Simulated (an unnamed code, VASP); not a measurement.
# One calculation of TiSi, two programs

The input INCAR:

```
ALGO = Normal
EDIFF = 1E-7
ENCUT = 520
GGA = PE
ISIF = 2
ISMEAR = -1
LASPH = True
LCHARG = False
LREAL = False
LWAVE = False
NBANDS = 15
NELM = 100
PREC = Accurate
SIGMA = 0.05
```

File KPOINTS:

```
k-points
0
Gamma
  10 10 7
```

The input POSCAR:

```
TiSi
1.0
    1.8400778197     -2.1454906694      0.0000000000
    1.8400778197      2.1454906694      0.0000000000
    0.0000000000      0.0000000000      3.8539915036
Ti Si
1 1
Direct
    0.5000000000      0.5000000000      0.0000000000
    0.0000000000      0.0000000000      0.5000000000
```

The input input.yaml:

```yaml
crystal:
  lattice:
    - [1.8400778197, -2.1454906694, 0.0]
    - [1.8400778197, 2.1454906694, 0.0]
    - [0.0, 0.0, 3.8539915036]
  atoms:
    - { symbol: Ti, position: [0.5, 0.5, 0.0] }
    - { symbol: Si, position: [0.0, 0.0, 0.5] }
hamiltonian:
  xc: pbe
  pseudopotentials: { kind: paw }
kpoints:
  mp_grid: { grid: [10, 10, 7] }
scf:
  occupations: { method: fermi_dirac, width: 0.05 }
output:
  forces: true
  stress: true
  eigenvalues: true
```

Change from the starting cell: volume scaled by 1.04.

Alike in both runs: task single point; functional PBE; k mesh 10 × 10 × 7; occupations fermi-dirac, width 0.05 eV; no spin polarisation.

|  | VASP | unnamed code |
| --- | --- | --- |
| version | VASP 6.6.1 | unnamed code |
| potentials or method | VASP PAW PBE potentials, release 64 (Ti_sv, Si) | unnamed-code PAW |
| plane-wave cutoff (eV) | 520 | 420 |
| valence electrons in the cell | 16 | 16 |

```csv
,VASP,unnamed code,unnamed code less VASP
gap on the k mesh at the Fermi level (eV),none,none,-
pressure (GPa),-5.0,-4.9,+0.05
largest component of the traceless stress (GPa),0.64,0.67,+0.027
```

A gap of «none» marks a metal or a gap that the smearing closes.

Cost of the runs:

- unnamed code: 2.1 s of wall time on 2 threads of an Arm Neoverse N1, started by `dft run input.yaml --threads 2 --pin off --max-ram 5120MiB --backend cpu --events-out ev --progress --plain --runs-dir out`.

Each time is that of a single run on a shared host, so it is rough. A run may also have computed things that aren't shown. The unnamed code was a development build.
